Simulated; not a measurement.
**PtI3: competing structures**

The calculation used DFT PBE, scalar-relativistic, plane waves, PAW. All cells share a 420 eV cutoff and Γ-centred k meshes spaced at most 0.3 Å⁻¹ (0.19 for metals, 2π included).

Temperature and zero-point effects are left out. Only the structures computed here compete, so a lower one can exist. For metals, differences of a few meV/atom aren't resolved. Spin–orbit coupling is left out. No run is spin-polarised.

```tsv
#	started from	space group	atoms	V (Å³/atom)	ΔE (meV/atom)	gap on mesh (eV)
1	database cell	C2/c (No. 15)	16	36.9	0	0.31
2	AlF3 type	R-3c (No. 167)	8	33.6	118	0.00
3	ReO3 type	Pm-3m (No. 221)	4	42.4	285	0.00
4	BiF3 (D0_3) type	Fm-3m (No. 225)	4	28.0	1023	0.00
5	A15 type	Pm-3n (No. 223)	8	30.2	1124	0.00
6	Cu3Au (L1_2) type	Pm-3m (No. 221)	4	29.0	1227	0.00
```

The lowest structure: Space group C2/c (No. 15), monoclinic, a = 7.203 Å, b = 12.315 Å, c = 13.569 Å, β = 101.6°. Around Pt on Wyckoff site e (2 atoms of the primitive cell) lie 6 I at 2.68–2.78 Å; around Pt on Wyckoff site d (2 atoms of the primitive cell) lie 4 I at 2.64–2.65 Å; around I on Wyckoff site f (4 atoms of the primitive cell) lie 1 Pt at 2.71 Å; around I on Wyckoff site f (4 atoms of the primitive cell) lie 2 Pt at 2.65–2.78 Å; I on Wyckoff site f (4 atoms of the primitive cell) is coordinated by 2 Pt at 2.64–2.68 Å. Its energy against the elements is -0.131 eV/atom. Formation energies are uncorrected and refer to the lowest elemental structures computed at the same level.

```xyz
16
Lattice="3.6017 -6.1577 0.0000 3.6017 6.1577 0.0000 -2.7193 0.0000 13.2940" Properties=species:S:1:pos:R:3 pbc="T T T"
Pt    2.9219   -4.9612    3.3235
Pt    1.5623    4.9612    9.9705
Pt    0.4412    3.0788    6.6470
Pt    1.8009   -3.0788    0.0000
I     5.3078   -0.7436    4.7688
I     0.5360   -0.7436    1.8781
I    -0.8237    0.7436    8.5251
I     3.9482    0.7436   11.4158
I     2.5528    3.0192    8.2410
I     0.5717    3.0192   11.6999
I     1.9313   -3.0192    5.0530
I     3.9125   -3.0192    1.5940
I     0.0481   -1.2525   11.6485
I     3.0764   -1.2525    8.2925
I     4.4361    1.2525    1.6455
I     1.4077    1.2525    5.0015
```

The second: Space group R-3c (No. 167), trigonal, a = 7.009 Å, c = 18.944 Å. Around Pt lie 6 I at 2.77 Å; I has 2 Pt at 2.77 Å.

Q: Which structure would take over first under pressure, if all were incompressible?

A: Number 2, R-3c (No. 167), has the least ΔE/ΔV: 118 meV/atom over 36.85 − 33.58 Å³/atom, about 5.8 GPa. This crude estimate ignores compression.

Time and hardware: 10 of the runs behind this needed 4.2 s to 4.6 min of wall time each (median 32 s), on 1 to 4 threads of various Arm Neoverse and Intel Xeon processors (where recorded). Launch command of the longest: `dft run input.yaml --threads 4 --pin off --max-ram 10240MiB --backend cpu --events-out ev --progress --plain --runs-dir out`. Some hosts were shared, so the times are rough. The program was a development build.
